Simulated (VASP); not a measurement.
The system is GdSi2Rh2.

```xyz
5
Lattice="-2.0271 2.0271 5.0064 2.0271 -2.0271 5.0064 2.0271 2.0271 -5.0064" Properties=species:S:1:pos:R:3 pbc="T T T"
Gd    0.0000    0.0000    0.0000
Si    0.0000    0.0000    6.2393
Si    0.0000    0.0000    3.7735
Rh    0.0000    2.0271    2.5032
Rh    2.0271    0.0000    2.5032
```

The cell is a database's computed one.

Base run:

* Program: VASP 6.6.1
* Functional: PBEsol
* Potentials or basis: VASP PAW PBE potentials, release 64 (Gd, Si, Rh_pv)
* Cutoff: 520 eV
* k mesh: 11 × 11 × 11
* Occupations: fermi-dirac, width 0.05 eV
* Spin: collinear spin, ferromagnetic start
* Starting moments: [7.0, 0.0, 0.0, 0.0, 0.0] μB
* Hubbard terms: Gd f U = 6.0 eV

Its results: band gap on the k mesh none (metal or under the smearing width); pressure -2.7 GPa; net moment 7.23 μB per cell; site moments Gd +6.92; Si -0.01; Rh +0.00 μB; largest force 0.019 eV/Å.

**Question.** The run is repeated on the same cell with these changes: functional from PBEsol to LDA. What comes out?

**Answer.** Band gap on the k mesh none (metal or under the smearing width); pressure -5.8 GPa; net moment 7.21 μB per cell; site moments Gd +6.93; Si -0.01; Rh +0.00 μB; largest force 0.126 eV/Å.

LDA binds more tightly than PBEsol, so the same cell stands under less pressure.

Caveats: the PAW data sets were made with another functional, which shifts forces and pressure a little; spin-orbit coupling is left out, which moves the levels of the heavy elements.

Of two timed runs behind this (inputs of 5 atoms), the shorter took 32 min of wall time and the longer 37 min, on one MPI rank of Intel Xeon Platinum 8488C (Sapphire Rapids). Launch command: `mpirun -np 1 vasp_std > vasp.out`. The hosts were shared, so the times are rough.
